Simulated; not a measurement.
Runs of the program on NaFeAs. The structure is tetragonal, space group P4/nmm (No. 129). Conventional cell: a = 3.877 Å, b = 3.877 Å, c = 7.322 Å, α = 90.00°, β = 90.00°, γ = 90.00°. As (site symmetry 4mm) is surrounded by 4 Fe at 2.49 Å. Fe (site symmetry -4m2) has 4 As at 2.49 Å and 4 Fe at 2.74 Å as nearest neighbours. Na (site symmetry 4mm) is surrounded by 5 As at 2.94 to 3.14 Å and 4 Fe at 3.26 Å. The cell is a database's computed one.

```tsv
task	level	cell	smearing	gap on the mesh (eV)	pressure (GPa)	moment (μB)	relaxed volume (Å³/atom)	largest force (eV/Å)
relaxation of cell and atoms	revPBE	relaxed	fermi-dirac 0.05 eV	-	0.0	3.88	18.51	-
relaxation of cell and atoms	revPBE+D3(BJ)	relaxed	fermi-dirac 0.05 eV	none	0.0	(b)	16.36	0.01
single point	PBE	as given	gaussian 0.012 eV	none	-2.1	4.54	-	0.46
relaxation of cell and atoms	RPBE+D4	relaxed	fermi-dirac 0.05 eV	none	0.0	3.00	17.37	0.01
relaxation of cell and atoms	revPBE+D4	relaxed	fermi-dirac 0.05 eV	-	0.0	2.89	(a)	0.01
```

Alike in all rows: potentials or basis built-in PAW; spin collinear, ferromagnetic start; k mesh 7 × 7 × 4; cutoff (eV) 420.

Q: Estimate the missing entries.

A: (a) 17.28; (b) 2.82.

Caveats: only a ferromagnetic start was run, and an antiferromagnetic order may lie lower in energy; the plane-wave basis is chosen anew once the cell has moved, so the energies of steps on either side of that aren't comparable (some runs); the PAW data sets come from PBE, with cores solved anew for the run's functional, which leaves a small shift of forces and pressure (some runs); pairwise dispersion overbinds metals, which lowers pressure and volume (some runs).

A k mesh can miss the band edges, and the runs leave out spin-orbit coupling on As.

A gap of «none» marks a metal or a gap under the smearing width.

Wall times with 6 atoms in the input: PBE single point, 8.7 s; revPBE cell relaxation, 61 s; revPBE+D3(BJ) cell relaxation, 64 s; revPBE+D4 cell relaxation, 64 s; RPBE+D4 cell relaxation, 86 s. They ran on 2 threads of Intel Xeon 6975P-C (Granite Rapids) or Intel Xeon Platinum 8488C (Sapphire Rapids). Launch command: `dft run input.yaml --threads 2 --pin off --max-ram 5632MiB --backend cpu --events-out ev --progress --plain --runs-dir out`. Each time covers all that its run computed. The hosts were shared with other jobs. The program was a development build.
